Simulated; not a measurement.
**SrThF6 (P-6m2): how the settings move a calculation**

Aim: see which settings change the result for SrThF6 (P-6m2), by how much, and at what cost.

Computed with an electronic-structure code (reference: DFT PBE, scalar-relativistic, plane waves, PAW, unless a step's input says otherwise).

6 further runs of the same task are left out: 6 set aside as unsound or not needed.

### 1 The system as given

It takes space group P-6m2 (No. 187, hexagonal). The conventional cell has a = 4.187 Å, b = 4.187 Å, c = 7.525 Å, α = 90.00°, β = 90.00°, γ = 120.00°. Around F (site symmetry -6m2) lie 3 Sr at 2.42 Å. F (site symmetry -6m2) has 3 Th at 2.42 Å as nearest neighbours. F (site symmetry 3m) has 7 F at 2.32 to 2.68 Å and 1 Sr at 2.60 Å and 3 Th at 2.68 Å as nearest neighbours. F (site symmetry 3m) is surrounded by 1 Th at 2.20 Å. Around Sr (site symmetry -6m2) lie 5 F at 2.42 to 2.60 Å. Th (site symmetry -6m2) has 5 F at 2.20 to 2.42 Å as nearest neighbours.

Structure file:

```
F Sr Th
1.0
     4.18672    0.00000    0.00000
    -2.09336    3.62580    0.00000
     0.00000    0.00000    7.52544
F Sr Th
6 1 1
Direct
  0.00000 0.00000 0.00000
  0.00000 0.00000 0.50000
  0.66667 0.33333 0.34568
  0.33333 0.66667 0.79281
  0.33333 0.66667 0.20719
  0.66667 0.33333 0.65432
  0.66667 0.33333 0.00000
  0.33333 0.66667 0.50000
```

### 2 Baseline

input.yaml

```yaml
crystal:
  lattice:
    - [4.1867189187, 0.0, 0.0]
    - [-2.0933594594, 3.6258049421, 0.0]
    - [0.0, 0.0, 7.5254367868]
  atoms:
    - { symbol: F, position: [0.0, 0.0, 0.0] }
    - { symbol: F, position: [0.0, 0.0, 0.5] }
    - { symbol: F, position: [0.6666666667, 0.3333333333, 0.3456778271] }
    - { symbol: F, position: [0.3333333333, 0.6666666667, 0.7928070581] }
    - { symbol: F, position: [0.3333333333, 0.6666666667, 0.2071929419] }
    - { symbol: F, position: [0.6666666667, 0.3333333333, 0.6543221729] }
    - { symbol: Sr, position: [0.6666666667, 0.3333333333, 0.0] }
    - { symbol: Th, position: [0.3333333333, 0.6666666667, 0.5] }
basis:
  ecutwfc: 420
  ecutrho_ratio: 4
kpoints:
  mp_grid: { grid: [6, 6, 4] }
hamiltonian:
  xc: pbe
scf:
  occupations: { method: gaussian, width: 0.05 }
output:
  forces: true
  stress: true
  eigenvalues: true
relax:
  f_tol: 0.01
  max_steps: 40
  cell: { stress_tol: 0.1, fix: [volume] }
```

Started as:

```console
> dft run input.yaml --threads 8 --pin off --max-ram 12288MiB --backend cpu --events-out ev --progress --plain --runs-dir out
```

### 3 Variant: xc rpbe, hubbard.sites [{species: Th, l: f, u_eff: 4.0}], hubbard.double_counting fll, occupations.method fermi_dirac, occupations.width 0.005

input.yaml

```yaml
crystal:
  lattice:
    - [4.187194570961, 2.887087612668e-11, -8.800335081124e-21]
    - [-2.093597285505, 3.626216869026, 4.400167540615e-21]
    - [-1.581820194803e-20, 3.235919080057e-34, 7.523727151556]
  atoms:
    - { symbol: F, position: [2.766996024134e-34, -2.931411383229e-33, 7.203583015854e-21] }
    - { symbol: F, position: [-2.595491526616e-34, 1.884557789974e-33, 0.5] }
    - { symbol: F, position: [0.6666666666667, 0.3333333333333, 0.3456161021349] }
    - { symbol: F, position: [0.3333333333333, 0.6666666666667, 0.7930330999936] }
    - { symbol: F, position: [0.3333333333333, 0.6666666666667, 0.2069669000064] }
    - { symbol: F, position: [0.6666666666667, 0.3333333333333, 0.6543838978651] }
    - { symbol: Sr, position: [0.6666666666667, 0.3333333333333, 7.203583015854e-21] }
    - { symbol: Th, position: [0.3333333333333, 0.6666666666667, 0.5] }
basis:
  ecutwfc: 420
  ecutrho_ratio: 4
kpoints:
  mp_grid: { grid: [6, 6, 4] }
hamiltonian:
  xc: rpbe
  hubbard: { sites: [{ species: Th, l: f, u_eff: 4.0 }], double_counting: fll }
scf:
  occupations: { method: fermi_dirac, width: 0.005 }
output:
  forces: true
  stress: true
  write_density: true
  write_potential: true
  elf: true
  volumetric_format: npy
```

### 4 Variant: xc_grid 3

input.yaml

```yaml
crystal:
  lattice:
    - [4.187194570961, 2.887087612668e-11, -8.800335081124e-21]
    - [-2.093597285505, 3.626216869026, 4.400167540615e-21]
    - [-1.581820194803e-20, 3.235919080057e-34, 7.523727151556]
  atoms:
    - { symbol: F, position: [2.766996024134e-34, -2.931411383229e-33, 7.203583015854e-21] }
    - { symbol: F, position: [-2.595491526616e-34, 1.884557789974e-33, 0.5] }
    - { symbol: F, position: [0.6666666666667, 0.3333333333333, 0.3456161021349] }
    - { symbol: F, position: [0.3333333333333, 0.6666666666667, 0.7930330999936] }
    - { symbol: F, position: [0.3333333333333, 0.6666666666667, 0.2069669000064] }
    - { symbol: F, position: [0.6666666666667, 0.3333333333333, 0.6543838978651] }
    - { symbol: Sr, position: [0.6666666666667, 0.3333333333333, 7.203583015854e-21] }
    - { symbol: Th, position: [0.3333333333333, 0.6666666666667, 0.5] }
basis:
  ecutwfc: 420
  ecutrho_ratio: 4
  xc_grid: 3
kpoints:
  mp_grid: { grid: [6, 6, 4] }
hamiltonian:
  xc: pbe
scf:
  occupations: { method: gaussian, width: 0.05 }
output:
  forces: true
  stress: true
```

### 5 Variant: mp_grid.grid [4, 4, 3], scf.algorithm density_mixing

input.yaml

```yaml
crystal:
  lattice:
    - [4.187194570961, 2.887087612668e-11, -8.800335081124e-21]
    - [-2.093597285505, 3.626216869026, 4.400167540615e-21]
    - [-1.581820194803e-20, 3.235919080057e-34, 7.523727151556]
  atoms:
    - { symbol: F, position: [2.766996024134e-34, -2.931411383229e-33, 7.203583015854e-21] }
    - { symbol: F, position: [-2.595491526616e-34, 1.884557789974e-33, 0.5] }
    - { symbol: F, position: [0.6666666666667, 0.3333333333333, 0.3456161021349] }
    - { symbol: F, position: [0.3333333333333, 0.6666666666667, 0.7930330999936] }
    - { symbol: F, position: [0.3333333333333, 0.6666666666667, 0.2069669000064] }
    - { symbol: F, position: [0.6666666666667, 0.3333333333333, 0.6543838978651] }
    - { symbol: Sr, position: [0.6666666666667, 0.3333333333333, 7.203583015854e-21] }
    - { symbol: Th, position: [0.3333333333333, 0.6666666666667, 0.5] }
basis:
  ecutwfc: 420
  ecutrho_ratio: 4
kpoints:
  mp_grid: { grid: [4, 4, 3] }
hamiltonian:
  xc: pbe
scf:
  occupations: { method: gaussian, width: 0.05 }
  algorithm: density_mixing
output:
  forces: true
  stress: true
```

Q: Predict the outcome of this session. Wanted: for each run, ending; energy change; pressure; gap; force.

**Answer**, as computed:

```
                                                                                                                                              run     ending   energy change  pressure (GPa)  gap (eV)  force (eV/Å)  cycles    time
                                                                                                                                        reference  converged               0             0.0      5.23          0.00       -   4.8 s
1: xc rpbe, hubbard.sites [{species: Th, l: f, u_eff: 4.0}], hubbard.double_counting fll, occupations.method fermi_dirac, occupations.width 0.005  converged  not comparable             5.5      6.43          0.39      11   2.4 s
                                                                                                                                     2: xc_grid 3  converged    0.0 meV/atom             0.0      5.23          0.00       8   1.2 s
                                                                                          3: mp_grid.grid [4, 4, 3], scf.algorithm density_mixing  converged    0.0 meV/atom             0.0      5.30          0.00       8  0.61 s
```

Times don't compare one to one where runs were asked for different outputs or read a saved state (see the inputs); cycles may leave out searches for a lower state.

Of the converged runs whose energies compare with the reference's, none moves it noticeably. A changed U is a change of model: its shifts are not errors of convergence. The gap of the reference lacks spin-orbit coupling, though the cell holds Th.

Run times: 4 timed runs behind this (inputs of 8 atoms) needed 0.61 to 4.8 s of wall time each, on 8 threads of Arm Neoverse V2. Among them: PBE fixed-volume relaxation, 4.8 s. The hosts were shared, so the times are rough. The program was a development build.
